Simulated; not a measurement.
The system is SiO2.

```
CELL_PARAMETERS angstrom
4.23317 0.00000 0.00000
0.00000 4.23317 0.00000
0.00000 0.00000 2.69349
ATOMIC_POSITIONS crystal
Si 0.00000 0.00000 0.00000
Si 0.50000 0.50000 0.50000
O 0.80684 0.19316 0.50000
O 0.30684 0.30684 0.00000
O 0.19316 0.80684 0.50000
O 0.69316 0.69316 0.00000
```

The cell comes from a database or a generator and needn't be the stable form of this composition.

Base run:

```yaml
Program: an electronic-structure code
Functional: PBEsol
Potentials_or_basis: built-in PAW
Cutoff: "420 eV (not typed: the program's choice for these potentials)"
k_mesh: 6 × 6 × 10
Occupations: fermi-dirac, width 0.05 eV
Spin: no spin polarisation
```

Its results: band gap on the k mesh 4.98 eV, direct; pressure -6.7 GPa; largest force 0.041 eV/Å.

The run is repeated on the same cell with these changes: functional from PBEsol to LDA. What comes out?

Band gap on the k mesh 5.01 eV, direct; pressure -14.1 GPa; largest force 0.139 eV/Å.

LDA binds more tightly than PBEsol, so the same cell stands under less pressure.

Caveats: the PAW data sets come from PBE, with cores solved anew for the run's functional, which leaves a small shift of forces and pressure.

Wall times with 6 atoms in the input: PBEsol band structure, 5.4 s on 2 threads of Arm Neoverse V1; LDA band structure, 8.8 s on one thread of Intel Xeon at 2.3 GHz. Each time covers all that its run computed. The hosts were shared, and the program was a development build.
